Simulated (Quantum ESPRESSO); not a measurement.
# CuO (Cc) in Quantum ESPRESSO: equation of state, part 2 of 2

Quantum ESPRESSO 7.5. The steps go on from the part before.

## Step 3: Single point, PBE, 9.76 Å³/atom

Input file pw.in:

```
&CONTROL
  calculation = 'scf'
  prefix = 'pwscf'
  outdir = './tmp'
  pseudo_dir = './pseudo'
  tprnfor = .true.
  tstress = .true.
  disk_io = 'nowf'
/
&SYSTEM
  ibrav = 0
  nat = 4
  ntyp = 2
  ecutwfc = 55
  ecutrho = 440
  nbnd = 25
  occupations = 'smearing'
  smearing = 'fd'
  degauss = 0.00367493
/
&ELECTRONS
  conv_thr = 8d-10
  electron_maxstep = 120
  mixing_beta = 0.5
/
ATOMIC_SPECIES
Cu    63.5460 Cu.paw.z_11.ld1.psl.v1.0.0-low.upf
O     15.9990 O.pbe-n-kjpaw_psl.0.1.UPF
CELL_PARAMETERS angstrom
   2.3129614193   -1.6902429297    0.0000000000
   2.3129614193    1.6902429297    0.0000000000
  -0.8489194314    0.0000000000    4.9910602940
ATOMIC_POSITIONS crystal
Cu     0.0032000000    0.4968000000    0.0000000000
Cu     0.4968000000    0.0032000000    0.5000000000
O      0.5714000000    0.4056000000    0.2537000000
O      0.4056000000    0.5714000000    0.7537000000
K_POINTS automatic
10 10 5 0 0 0
```

Potentials or basis: SSSP 1.3 efficiency PBE.

The run is started by

```
$ OMP_NUM_THREADS=1 mpirun -n 2 pw.x -nk 2 -in pw.in > pw.out
```

pw.out:

```text
This program is part of the open-source Quantum ESPRESSO suite
     for quantum simulation of materials; please cite
         "P. Giannozzi et al., J. Phys.:Condens. Matter 21 395502 (2009);
         "P. Giannozzi et al., J. Phys.:Condens. Matter 29 465901 (2017);
         "P. Giannozzi et al., J. Chem. Phys. 152 154105 (2020);
     in publications or presentations arising from this work. More details at

     file Cu.paw.z_11.ld1.psl.v1.0.0-low.upf: wavefunction(s)  4S 3D renormalized
     file O.pbe-n-kjpaw_psl.0.1.UPF: wavefunction(s)  2P renormalized
     Message from routine setup:
     using ibrav=0 with symmetry is DISCOURAGED, use correct ibrav instead

     K-points division:     npool     =       2
     Subspace diagonalization in iterative solution of the eigenvalue problem:
     a serial algorithm will be used

     G-vector sticks info
     --------------------
     sticks:   dense  smooth     PW     G-vecs:    dense   smooth      PW
     Sum         985     483    155                40969    14503    2597

     Using Slab Decomposition

     bravais-lattice index     =            0
     lattice parameter (alat)  =       5.4136  a.u.
     unit-cell volume          =     263.3522 (a.u.)^3
     number of atoms/cell      =            4
     number of atomic types    =            2
     number of electrons       =        34.00
     number of Kohn-Sham states=           25
     kinetic-energy cutoff     =      55.0000  Ry
     charge density cutoff     =     440.0000  Ry
     scf convergence threshold =      8.0E-10
     mixing beta               =       0.5000
     number of iterations used =            8  plain     mixing
     Exchange-correlation= SLA  PW   PBX  PBC
                           (   1   4   3   4   0   0   0)

     celldm(1)=   5.413566  celldm(2)=   0.000000  celldm(3)=   0.000000
     celldm(4)=   0.000000  celldm(5)=   0.000000  celldm(6)=   0.000000

     crystal axes: (cart. coord. in units of alat)
               a(1) = (   0.807391  -0.590017   0.000000 )
               a(2) = (   0.807391   0.590017   0.000000 )
               a(3) = (  -0.296334   0.000000   1.742241 )

     reciprocal axes: (cart. coord. in units 2 pi/alat)
               b(1) = (  0.619279 -0.847433  0.105332 )
               b(2) = (  0.619279  0.847433  0.105332 )
               b(3) = ( -0.000000  0.000000  0.573973 )

     PseudoPot. # 1 for Cu read from file:
     Cu.paw.z_11.ld1.psl.v1.0.0-low.upf
     Pseudo is Projector augmented-wave + core cor, Zval = 11.0
     Generated using &quot;atomic&quot; code by A. Dal Corso  v.6.3MaX
     Shape of augmentation charge: PSQ
     Using radial grid of 1199 points,  6 beta functions with:
                l(1) =   0
                l(2) =   0
                l(3) =   1
                l(4) =   1
                l(5) =   2
                l(6) =   2
     Q(r) pseudized with 0 coefficients

     PseudoPot. # 2 for O  read from file:
     O.pbe-n-kjpaw_psl.0.1.UPF
     Pseudo is Projector augmented-wave + core cor, Zval =  6.0
     Generated using "atomic" code by A. Dal Corso  v.5.0.99 svn rev. 10869
     Shape of augmentation charge: BESSEL
     Using radial grid of 1095 points,  4 beta functions with:
                l(1) =   0
                l(2) =   0
                l(3) =   1
                l(4) =   1
     Q(r) pseudized with 0 coefficients

     atomic species   valence    mass     pseudopotential
     Cu               11.00    63.54600     Cu( 1.00)
     O                 6.00    15.99900     O ( 1.00)

      2 Sym. Ops. (no inversion) found ( 1 have fractional translation)

   Cartesian axes

     site n.     atom                  positions (alat units)
         1        Cu     tau(   1) = (   0.4036954   0.2912324   0.0000000  )
         2        Cu     tau(   2) = (   0.2555283  -0.2912324   0.8711205  )
         3        O      tau(   3) = (   0.7136408  -0.0978248   0.4420065  )
         4        O      tau(   4) = (   0.5654737   0.0978248   1.3131270  )

     number of k points=   141  Fermi-Dirac smearing, width (Ry)=  0.0037

     Number of k-points >= 100: set verbosity='high' to print them.

     Dense  grid:    40969 G-vectors     FFT dimensions: (  40,  40,  64)

     Smooth grid:    14503 G-vectors     FFT dimensions: (  25,  25,  48)

     Initial potential from superposition of free atoms

     starting charge      33.9995, renormalised to      34.0000
     Starting wfcs are   26 randomized atomic wfcs
     Checking if some PAW data can be deallocated...

     Self-consistent Calculation

     iteration #  1     ecut=    55.00 Ry     beta= 0.50
     Davidson diagonalization with overlap
     ethr =  1.00E-02,  avg # of iterations =  4.9

     total energy              =    -508.89630559 Ry
     estimated scf accuracy    <       1.01066546 Ry

     iteration #  2     ecut=    55.00 Ry     beta= 0.50
     Davidson diagonalization with overlap
     ethr =  2.97E-03,  avg # of iterations =  2.0

     total energy              =    -509.10239206 Ry
     estimated scf accuracy    <       1.80567372 Ry

     iteration #  3     ecut=    55.00 Ry     beta= 0.50
     Davidson diagonalization with overlap
     ethr =  2.97E-03,  avg # of iterations =  2.0
[... 36 lines left out ...]
     total energy              =    -509.38227924 Ry
     estimated scf accuracy    <       0.00000003 Ry

     iteration #  9     ecut=    55.00 Ry     beta= 0.50
     Davidson diagonalization with overlap
     ethr =  7.39E-11,  avg # of iterations =  3.6

     total energy              =    -509.38227925 Ry
     estimated scf accuracy    <          2.8E-09 Ry

     iteration # 10     ecut=    55.00 Ry     beta= 0.50
     Davidson diagonalization with overlap
     ethr =  8.31E-12,  avg # of iterations =  2.2

     End of self-consistent calculation

     Number of k-points >= 100: set verbosity='high' to print the bands.

     the Fermi energy is    10.5525 ev

!    total energy              =    -509.38227926 Ry
     total all-electron energy =     -6920.835596 Ry
     estimated scf accuracy    <          3.7E-10 Ry
     smearing contrib. (-TS)   =      -0.00136348 Ry
     internal energy E=F+TS    =    -509.38091578 Ry

     The total energy is F=E-TS. E is the sum of the following terms:
     one-electron contribution =     -78.22774308 Ry
     hartree contribution      =      80.35647198 Ry
     xc contribution           =    -104.10120851 Ry
     ewald contribution        =    -208.66205162 Ry
     one-center paw contrib.   =    -198.74638454 Ry

     convergence has been achieved in  10 iterations

     Forces acting on atoms (cartesian axes, Ry/au):

     atom    1 type  1   force =    -0.02888497    0.01671891    0.01144611
     atom    2 type  1   force =    -0.02888497   -0.01671891    0.01144611
     atom    3 type  2   force =     0.02888497    0.00635991   -0.01144611
     atom    4 type  2   force =     0.02888497   -0.00635991   -0.01144611

     Total force =     0.067092     Total SCF correction =     0.000007

     Computing stress (Cartesian axis) and pressure

          total   stress  (Ry/bohr**3)                   (kbar)     P=      138.43
   0.00095425   0.00000000  -0.00020385          140.38        0.00      -29.99
   0.00000000   0.00087448   0.00000000            0.00      128.64        0.00
  -0.00020385  -0.00000000   0.00099431          -29.99       -0.00      146.27

=------------------------------------------------------------------------------=
   JOB DONE.
=------------------------------------------------------------------------------=
```

Results:

```
Free energy            : -6930.4990 eV
Pressure               : 13.8 GPa
Largest force          : 0.907 eV/Å
Band gap on the k mesh : none (metal or under the smearing width)
```

Caveat: the run has no spin polarisation; semilocal functionals often make such compounds metallic where correlation or magnetic order opens a gap, which also shifts bond lengths.

## Step 4: Single point, PBE, 9.96 Å³/atom

pw.in, as its differences from that of step 3:

```diff
@@ -29,5 +29,5 @@
 CELL_PARAMETERS angstrom
-   2.3129614193   -1.6902429297    0.0000000000
-   2.3129614193    1.6902429297    0.0000000000
-  -0.8489194314    0.0000000000    4.9910602940
+   2.3289133814   -1.7019001459    0.0000000000
+   2.3289133814    1.7019001459    0.0000000000
+  -0.8547742332    0.0000000000    5.0254824872
 ATOMIC_POSITIONS crystal
```

The run is started by

```
$ OMP_NUM_THREADS=1 mpirun -n 2 pw.x -nk 2 -in pw.in > pw.out
```

The run converged. Its results:

```
Free energy            : -6930.5604 eV
Pressure               : 9.4 GPa
Largest force          : 0.839 eV/Å
Band gap on the k mesh : none (metal or under the smearing width)
```

Caveat: the run has no spin polarisation; semilocal functionals often make such compounds metallic where correlation or magnetic order opens a gap, which also shifts bond lengths.

## Step 5: Single point, PBE, 10.16 Å³/atom

pw.in, as its differences from that of step 4:

```diff
@@ -29,5 +29,5 @@
 CELL_PARAMETERS angstrom
-   2.3289133814   -1.7019001459    0.0000000000
-   2.3289133814    1.7019001459    0.0000000000
-  -0.8547742332    0.0000000000    5.0254824872
+   2.3446497600   -1.7133998200    0.0000000000
+   2.3446497600    1.7133998200    0.0000000000
+  -0.8605499100    0.0000000000    5.0594394800
 ATOMIC_POSITIONS crystal
```

The run is started by

```
$ OMP_NUM_THREADS=1 mpirun -n 2 pw.x -nk 2 -in pw.in > pw.out
```

Hardware: 2 MPI ranks of Arm Neoverse V1, shared host.

The run converged. Its results:

```
Free energy            : -6930.6003 eV
Pressure               : 5.4 GPa
Largest force          : 0.775 eV/Å
Band gap on the k mesh : none (metal or under the smearing width)
```

Caveat: the run has no spin polarisation; semilocal functionals often make such compounds metallic where correlation or magnetic order opens a gap, which also shifts bond lengths.

## Step 6: Single point, PBE, 10.37 Å³/atom

pw.in, as its differences from that of step 5:

```diff
@@ -29,5 +29,5 @@
 CELL_PARAMETERS angstrom
-   2.3446497600   -1.7133998200    0.0000000000
-   2.3446497600    1.7133998200    0.0000000000
-  -0.8605499100    0.0000000000    5.0594394800
+   2.3601776944   -1.7247471694    0.0000000000
+   2.3601776944    1.7247471694    0.0000000000
+  -0.8662490821    0.0000000000    5.0929466782
 ATOMIC_POSITIONS crystal
```

Potentials or basis: SSSP 1.3 efficiency PBE.

The run is started by

```
$ OMP_NUM_THREADS=1 mpirun -n 2 pw.x -nk 2 -in pw.in > pw.out
```

It converged, with:

```
Free energy            : -6930.6210 eV
Pressure               : 1.9 GPa
Largest force          : 0.731 eV/Å
Band gap on the k mesh : none (metal or under the smearing width)
```

Caveat: the run has no spin polarisation; semilocal functionals often make such compounds metallic where correlation or magnetic order opens a gap, which also shifts bond lengths.

## Step 7: Single point, PBE, 10.57 Å³/atom

pw.in, as its differences from that of step 6:

```diff
@@ -29,5 +29,5 @@
 CELL_PARAMETERS angstrom
-   2.3601776944   -1.7247471694    0.0000000000
-   2.3601776944    1.7247471694    0.0000000000
-  -0.8662490821    0.0000000000    5.0929466782
+   2.3755039530   -1.7359471401    0.0000000000
+   2.3755039530    1.7359471401    0.0000000000
+  -0.8718742338    0.0000000000    5.1260186872
 ATOMIC_POSITIONS crystal
```

The run is started by

```
$ OMP_NUM_THREADS=1 mpirun -n 2 pw.x -nk 2 -in pw.in > pw.out
```

Hardware: 2 MPI ranks of Arm Neoverse V1, shared host.

The run converged. Its results:

```yaml
Free_energy: -6930.6246 eV
Pressure: -1.3 GPa
Largest_force: 0.719 eV/Å
Band_gap_on_the_k_mesh: none (metal or under the smearing width)
```

Caveat: the run has no spin polarisation; semilocal functionals often make such compounds metallic where correlation or magnetic order opens a gap, which also shifts bond lengths.

## Step 8: Single point, PBE, 10.77 Å³/atom

pw.in, as its differences from that of step 7:

```diff
@@ -29,5 +29,5 @@
 CELL_PARAMETERS angstrom
-   2.3755039530   -1.7359471401    0.0000000000
-   2.3755039530    1.7359471401    0.0000000000
-  -0.8718742338    0.0000000000    5.1260186872
+   2.3906349594   -1.7470044264    0.0000000000
+   2.3906349594    1.7470044264    0.0000000000
+  -0.8774277226    0.0000000000    5.1586693681
 ATOMIC_POSITIONS crystal
```

The run is started by

```
$ OMP_NUM_THREADS=1 mpirun -n 2 pw.x -nk 2 -in pw.in > pw.out
```

Results (log left out):

- Free energy: -6930.6128 eV
- Pressure: -4.2 GPa
- Largest force: 0.714 eV/Å
- Band gap on the k mesh: none (metal or under the smearing width)

Caveat: the run has no spin polarisation; semilocal functionals often make such compounds metallic where correlation or magnetic order opens a gap, which also shifts bond lengths.

## Step 9: Equation of state, PBE

Potentials or basis: SSSP 1.3 efficiency PBE.

This step only gathers the single runs of the series.

What came out:

* Equilibrium volume: 10.51 Å³/atom
* Bulk modulus at fixed shape and positions: 162 GPa
* Pressure derivative of the bulk modulus: 4.7

Energy against volume, from the lowest point:
```
volume (Å³/atom)  energy (meV/atom)
           9.553              52.73
           9.756              31.41
           9.959              16.07
          10.163               6.09
          10.366               0.90
          10.569               0.00
          10.772               2.96
```

Caveat: the cell was scaled at fixed shape and fractional positions, which overstates the stiffness of a crystal with free parameters, most of all of layers and chains; the run has no spin polarisation.
